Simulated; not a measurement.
**Gradients around a point defect in BeCl2 with Br replacing Cl**

Defect: Br replacing Cl, neutral cell, 27 atoms; a cell of BeCl2 (space group P3_221) built from an entry of the Crystallography Open Database (COD), with all atoms left at the host's positions.

```cif
data_structure
_symmetry_space_group_name_H-M 'P 1'
_symmetry_Int_Tables_number 1
_cell_length_a 11.5159
_cell_length_b 11.5159
_cell_length_c 8.4008
_cell_angle_alpha 90.000
_cell_angle_beta 90.000
_cell_angle_gamma 120.000
_cell_volume 964.83
loop_
_atom_site_label
_atom_site_type_symbol
_atom_site_fract_x
_atom_site_fract_y
_atom_site_fract_z
_atom_site_occupancy
Be1 Be 0.00000 0.41154 0.83333 1
Be2 Be 0.58846 0.58846 0.50000 1
Be3 Be 0.41154 0.00000 0.16667 1
Be4 Be 0.29483 0.55738 0.64134 1
Be5 Be 0.44262 0.73745 0.30801 1
Be6 Be 0.26255 0.70517 0.97467 1
Be7 Be 0.55738 0.29483 0.35866 1
Be8 Be 0.70517 0.26255 0.02533 1
Be9 Be 0.73745 0.44262 0.69199 1
Cl10 Cl 0.38173 0.14264 0.26902 1
Cl11 Cl 0.85736 0.23909 0.93569 1
Cl12 Cl 0.76091 0.61827 0.60235 1
Br13 Br 0.45765 0.53729 0.68532 1
Cl14 Cl 0.46271 0.92036 0.35199 1
Cl15 Cl 0.07964 0.54235 0.01865 1
Cl16 Cl 0.27657 0.57627 0.40366 1
Cl17 Cl 0.42373 0.70030 0.07033 1
Cl18 Cl 0.29970 0.72343 0.73699 1
Cl19 Cl 0.72343 0.29970 0.26301 1
Cl20 Cl 0.70030 0.42373 0.92967 1
Cl21 Cl 0.57627 0.27657 0.59634 1
Cl22 Cl 0.53729 0.45765 0.31468 1
Cl23 Cl 0.54235 0.07964 0.98135 1
Cl24 Cl 0.92036 0.46271 0.64801 1
Cl25 Cl 0.14264 0.38173 0.73098 1
Cl26 Cl 0.61827 0.76091 0.39765 1
Cl27 Cl 0.23909 0.85736 0.06431 1
```

Atom numbers follow the list; atoms alike are taken as one site, whose name carries the number of the first.

The defect sits at fractional position (0.4577, 0.5373, 0.6853).

Method: Kohn–Sham DFT, PBE, plane waves and PAW, scalar-relativistic, 420 eV cutoff, Γ-centred 2×2×2 k-points, Fermi–Dirac smearing 0.01 eV.

Conventions: |V_zz| ≥ |V_yy| ≥ |V_xx|, η = (V_xx − V_yy)/V_zz, C_Q = eQV_zz/h.

Moments used: Q(79Br) = 308.7 mb; Q(9Be) = 52.88 mb; Q(35Cl) = -81.12 mb.

(1) What gradients do the nuclei at and around the defect feel?

Answers

(1) The run is not spin-polarised.

```json
{"site": "Br", "atoms alike": "1", "distance (Å)": "0.00", "to the next image (Å)": "8.40", "V_zz (10²¹ V/m²)": "22.0", "η": "0.83", "C_Q (MHz)": "164"}
{"site": "Be4", "atoms alike": "1", "distance (Å)": "2.03", "to the next image (Å)": "8.28", "V_zz (10²¹ V/m²)": "-0.14", "η": "0.72", "C_Q (MHz)": "-0.181"}
{"site": "Be2", "atoms alike": "1", "distance (Å)": "2.04", "to the next image (Å)": "6.97", "V_zz (10²¹ V/m²)": "-0.14", "η": "0.69", "C_Q (MHz)": "-0.175"}
{"site": "Cl25", "atoms alike": "1", "distance (Å)": "3.17", "to the next image (Å)": "8.61", "V_zz (10²¹ V/m²)": "-11.35", "η": "0.93", "C_Q (MHz)": "22.3"}
{"site": "Cl12", "atoms alike": "1", "distance (Å)": "3.21", "to the next image (Å)": "8.32", "V_zz (10²¹ V/m²)": "-11.49", "η": "0.95", "C_Q (MHz)": "22.5"}
{"site": "Cl16", "atoms alike": "1", "distance (Å)": "3.33", "to the next image (Å)": "6.47", "V_zz (10²¹ V/m²)": "11.40", "η": "0.98", "C_Q (MHz)": "-22.4"}
{"site": "Cl26", "atoms alike": "1", "distance (Å)": "3.34", "to the next image (Å)": "6.41", "V_zz (10²¹ V/m²)": "-11.48", "η": "0.96", "C_Q (MHz)": "22.5"}
{"site": "Cl18", "atoms alike": "1", "distance (Å)": "3.46", "to the next image (Å)": "8.62", "V_zz (10²¹ V/m²)": "-11.36", "η": "0.99", "C_Q (MHz)": "22.3"}
{"site": "Cl22", "atoms alike": "1", "distance (Å)": "3.50", "to the next image (Å)": "5.52", "V_zz (10²¹ V/m²)": "11.68", "η": "0.87", "C_Q (MHz)": "-22.9"}
{"site": "Cl17", "atoms alike": "1", "distance (Å)": "3.86", "to the next image (Å)": "5.58", "V_zz (10²¹ V/m²)": "11.28", "η": "1.00", "C_Q (MHz)": "-22.1"}
{"site": "Be9", "atoms alike": "1", "distance (Å)": "3.88", "to the next image (Å)": "7.81", "V_zz (10²¹ V/m²)": "0.095", "η": "0.22", "C_Q (MHz)": "0.121"}
{"site": "Cl21", "atoms alike": "1", "distance (Å)": "3.94", "to the next image (Å)": "7.95", "V_zz (10²¹ V/m²)": "11.31", "η": "0.99", "C_Q (MHz)": "-22.2"}
{"site": "Cl11", "atoms alike": "1", "distance (Å)": "6.35", "to the next image (Å)": "7.29", "V_zz (10²¹ V/m²)": "-11.48", "η": "0.95", "C_Q (MHz)": "22.5"}
{"site": "Be3", "atoms alike": "1", "distance (Å)": "6.92", "to the next image (Å)": "7.11", "V_zz (10²¹ V/m²)": "0.10", "η": "0.29", "C_Q (MHz)": "0.133"}
```

The nearest sites are listed, then the nearest (where missing) and the farthest of each element: 14 of 27 sites, with |V_zz| up to 11.74 on the others.

In the pure host the sites of Be and Cl aren't cubic and carry a gradient already, which isn't given here, so their values aren't the defect's effect alone.

The impurity has 2 Be at 2.03–2.04 Å, angle 115°.

The defect repeats with the cell of 27 atoms, so it feels its images. Be3 lies about as near to a second image as to the first, so V_zz and η there (zeros too) aren't those beside a lone defect. The neighbours have not yet relaxed around the defect (largest force 1.8 eV/Å), and relaxing can change the values around it severalfold. Where η is near 1 the sign of V_zz means little.

Run time: the run behind this (27 atoms in its input) took 51 s of wall time on one thread of Intel Xeon Platinum 8488C (Sapphire Rapids). Launch command: `dft run input.yaml --threads 1 --pin off --max-ram 3072MiB --backend cpu --events-out ev --progress --plain --runs-dir out`. The machine was shared with other jobs. The program was a development build.
